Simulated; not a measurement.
Runs of the program on TaF3. It takes space group Pm-3m (No. 221, cubic). Conventional cell: a = 3.901 Å, b = 3.901 Å, c = 3.901 Å, α = 90.00°, β = 90.00°, γ = 90.00°. Ta (site symmetry m-3m) has 6 F at 1.95 Å as nearest neighbours. F (site symmetry 4/mmm) is surrounded by 2 Ta at 1.95 Å.

```csv
task,level,cell,k mesh,smearing,points for each segment of the path,gap on the mesh (eV),pressure (GPa),relaxed volume (Å³/atom)
single point,PBE0,as given,6 × 6 × 6,fermi-dirac 0.05 eV,-,none,-,-
single point,PBE,as given,7 × 7 × 7,gaussian 0.029 eV,-,none,25.7,-
single point,PBE,as given,7 × 7 × 7,gaussian 0.018 eV,-,none,25.7,-
relaxation of cell and atoms,PBEsol,relaxed,7 × 7 × 7,fermi-dirac 0.05 eV,-,none,0.0,16.94
band structure,PBEsol,as given,7 × 7 × 7,fermi-dirac 0.05 eV,14,none,20.6,-
relaxation of cell and atoms,PBE+D4,relaxed,7 × 7 × 7,fermi-dirac 0.05 eV,-,none,0.0,(a)
relaxation of cell and atoms,PBEsol,relaxed,5 × 5 × 5,fermi-dirac 0.05 eV,-,none,0.0,16.91
phonons,PBE,as given,5 × 5 × 5,fermi-dirac 0.05 eV,-,none,-,-
```

Alike in all rows: potentials or basis built-in PAW; no spin polarisation; cutoff (eV) 420.

Task: Estimate the missing entries.

Result: (a) 17.42.

Caveats: the PAW data sets come from PBE, with cores solved anew for the run's functional, which leaves a small shift of forces and pressure (some runs); the plane-wave basis is chosen anew once the cell has moved, so the energies of steps on either side of that aren't comparable (some runs); so large a pressure means that the cell lies far from this level's equilibrium, or that cutoff or potentials fall short (some runs); the volume moved by over 15 % (some runs); pairwise dispersion overbinds metals, which lowers pressure and volume (some runs).

A k mesh can miss the band edges, and the runs leave out spin-orbit coupling on Ta.

A gap of «none» marks a metal or a gap under the smearing width.

Not every run made on this cell is shown here.

Wall-clock times: PBE single point (2 runs, 4 atoms), 1.1 s each on one thread; PBEsol band structure (4 atoms), 3.4 s on 2 threads; PBEsol cell relaxation (2 runs, 4 atoms), 5.8 to 10 s each on 2 threads; PBE phonon run, 8.3 s on one thread; PBE+D4 cell relaxation (4 atoms), 14 s on 2 threads; PBE0 single point (4 atoms), 51 s on one NVIDIA H100 GPU, with 2 threads. They ran on 1 to 2 threads of various AMD EPYC, Arm Neoverse and Intel Xeon processors, plus one NVIDIA H100 GPU for one of the runs. This isn't a like-for-like benchmark. The hosts were shared, so the times are rough. The program was a development build.
